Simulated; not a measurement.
TiPd: band structure with PBEsol

The system is TiPd.

```
Pd Ti
1.0
     3.18000    0.00000    0.00000
     0.00000    3.18000    0.00000
     0.00000    0.00000    3.18000
Pd Ti
1 1
Direct
  0.00000 0.00000 0.00000
  0.50000 0.50000 0.50000
```

```
Program                             : unnamed code
Task                                : band structure
Functional                          : PBEsol
Potentials or basis                 : built-in PAW
Cutoff                              : 420 eV (not typed: the program's choice for these potentials)
k mesh                              : 8 × 8 × 8
Occupations                         : fermi-dirac, width 0.05 eV
Spin                                : spin-orbit coupling, no magnetisation
Path                                : [["G", "X", "M", "G", "R", "X"], ["M", "R"]]
Points for each segment of the path : 14
```

```yaml
Pressure: -6.9 GPa
Band_gap_on_the_k_mesh: none (metal or under the smearing width)
```

Levels at the corners of the path, in eV from the Fermi level:
```csv
point,band 26,band 27,band 28,band 29,band 30,band 31,band 32,band 33,band 34,band 35
Γ,-3.05,-2.79,-2.79,0.48,0.48,0.48,0.48,2.13,2.13,2.13
X,-3.19,-2.54,-2.54,-0.82,-0.82,-0.53,-0.53,0.36,0.36,0.42
M,-1.88,-0.70,-0.70,0.38,0.38,0.56,0.56,0.90,0.90,2.17
Γ,-3.05,-2.79,-2.79,0.48,0.48,0.48,0.48,2.13,2.13,2.13
R,-1.83,-1.77,-1.77,-1.60,-1.60,-1.60,-1.60,2.34,2.34,2.34
X,-3.19,-2.54,-2.54,-0.82,-0.82,-0.53,-0.53,0.36,0.36,0.42
M,-1.88,-0.70,-0.70,0.38,0.38,0.56,0.56,0.90,0.90,2.17
R,-1.83,-1.77,-1.77,-1.60,-1.60,-1.60,-1.60,2.34,2.34,2.34
```

Run time: 14 s on 2 threads of Arm Neoverse V1 (shared host), peak memory 0.47 GiB.

Caveat: the PAW data sets come from PBE, with cores solved anew for the run's functional, which leaves a small shift of forces and pressure.
